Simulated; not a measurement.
Crystal: NiS (Millerite).

```
CELL_PARAMETERS angstrom
4.80950 2.77677 1.04997
-4.80950 2.77677 1.04997
0.00000 -5.55353 1.04997
ATOMIC_POSITIONS crystal
Ni 0.26362 0.00019 0.00019
Ni 0.00019 0.00019 0.26362
Ni 0.00019 0.26362 0.00019
S 0.39160 0.72880 0.72880
S 0.72880 0.72880 0.39160
S 0.72880 0.39160 0.72880
```

Base run:

```yaml
Program: an electronic-structure code
Functional: r2SCAN
Potentials_or_basis: built-in PAW
Cutoff: 500 eV
Density_cutoff: 2000 eV
k_mesh: 9 × 9 × 9
Occupations: fermi-dirac, width 0.05 eV
Spin: collinear spin, ferromagnetic start
Starting_moments: "[1.0, 1.0, 1.0, 0.0, 0.0, 0.0] μB"
```

Its results: band gap on the k mesh none (metal or under the smearing width); pressure -4.0 GPa; net moment 0.00 μB per cell; largest force 0.207 eV/Å.

Problem. The run is repeated on the same cell with these changes: functional from r2SCAN to BLYP; cutoff from 500 eV to 420 eV; density cutoff from 2000 eV to 1680 eV. What comes out?

Solution. Band gap on the k mesh none (metal or under the smearing width); pressure 7.3 GPa; net moment 0.00 μB per cell; largest force 0.144 eV/Å.

Caveats: the PAW data sets come from PBE, with cores solved anew for the run's functional, which leaves a small shift of forces and pressure; the magnetic or orbital state may not be the lowest (some runs); the potentials were made for another functional, which shifts forces and pressure (some runs).

Not every run made on this cell is shown here.

Wall-clock times with 6 atoms in the input: BLYP band structure, 37 s on 2 threads of AMD EPYC 9R45 (Zen 5); r2SCAN band structure, 2.1 min on 2 threads of Intel Xeon 6975P-C (Granite Rapids). Launch command: `dft run input.yaml --threads 2 --pin off --max-ram 5632MiB --backend cpu --events-out ev --progress --plain --runs-dir out`. The times give a sense of scale, and aren't a controlled comparison. The hosts were shared, and the program was a development build.
